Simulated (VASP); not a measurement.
SiO2 (Quartz):

```
CELL_PARAMETERS angstrom
4.94929 0.00000 0.00000
-2.47465 4.28621 0.00000
0.00000 0.00000 5.44439
ATOMIC_POSITIONS crystal
Si 0.53018 0.00000 0.33333
Si 0.00000 0.53018 0.66667
Si 0.46982 0.46982 0.00000
O 0.14505 0.41279 0.88150
O 0.58721 0.73226 0.21483
O 0.26774 0.85495 0.54817
O 0.41279 0.14505 0.11850
O 0.73226 0.58721 0.78517
O 0.85495 0.26774 0.45183
```

Base run:

```yaml
Program: VASP 6.6.1
Functional: TB-mBJ
Potentials_or_basis: VASP PAW PBE potentials, release 64 (Si, O)
Cutoff: 520 eV
k_mesh: 6 × 6 × 5
Occupations: gaussian, width 0.03 eV
Spin: no spin polarisation
```

Its results: band gap on the k mesh 8.40 eV, indirect (least direct gap 8.62 eV).

The run is repeated on the same cell with these changes: functional from TB-mBJ to LDA; potentials or basis from VASP PAW PBE potentials, release 64 (Si, O) to VASP PAW LDA potentials, release 64 (Si, O). What comes out?

Band gap on the k mesh 5.59 eV, indirect (least direct gap 5.91 eV).

Wall times with 9 atoms in the input: LDA band structure, 78 s; TB-mBJ band structure, 2.6 min. They ran on 4 MPI ranks of Intel Xeon 6975P-C (Granite Rapids). The times give a sense of scale, and aren't a controlled comparison. The hosts were shared with other jobs, which can slow a run.
